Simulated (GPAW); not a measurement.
The system is MgB2.

```
CELL_PARAMETERS angstrom
3.08500 0.00000 0.00000
-1.54250 2.67169 0.00000
0.00000 0.00000 3.52300
ATOMIC_POSITIONS crystal
Mg 0.00000 0.00000 0.00000
B 0.66667 0.33333 0.50000
B 0.33333 0.66667 0.50000
```

```yaml
Program: GPAW 26.7.0
Task: relaxation of cell and atoms
Functional: PBEsol
Potentials_or_basis: PAW data sets generated in the run's folder for this functional
Cutoff: 800 eV
Basis: pw
k_mesh: 7 × 7 × 6
Occupations: fermi-dirac, width 0.05 eV
Spin: no spin polarisation
```

At the start: pressure -3.3 GPa; volume 9.68 Å³/atom.

Q: How do energy, volume and symmetry change on relaxing?

A: Over 3 steps the energy falls by 2.1 meV/atom and the volume is 9.48 Å³/atom (-2.0 %); space group P6/mmm (No. 191, to 0.05 Å).

Step by step:
```tsv
step	energy change (eV)	largest force (eV/Å)	pressure (GPa)	volume (Å³)
1	0.0000	0.0000	-3.27	29.04
2	-0.0016	0.0000	-2.83	28.96
3	-0.0062	0.0000	0.04	28.44
```

Final structure:
```cif
data_structure
_symmetry_space_group_name_H-M 'P 1'
_symmetry_Int_Tables_number 1
_cell_length_a 3.0589
_cell_length_b 3.0589
_cell_length_c 3.5102
_cell_angle_alpha 90.000
_cell_angle_beta 90.000
_cell_angle_gamma 120.000
_cell_volume 28.44
loop_
_atom_site_label
_atom_site_type_symbol
_atom_site_fract_x
_atom_site_fract_y
_atom_site_fract_z
_atom_site_occupancy
Mg1 Mg 0.00000 0.00000 0.00000 1
B1 B 0.66667 0.33333 0.50000 1
B2 B 0.33333 0.66667 0.50000 1
```

Caveat: the real-space grid changes only in steps as the cell moves.

Run time: the PBEsol cell relaxation behind this (3 atoms in its input) took 30 s of wall time on one thread of Arm Neoverse V2. The host was shared, so the time is rough.
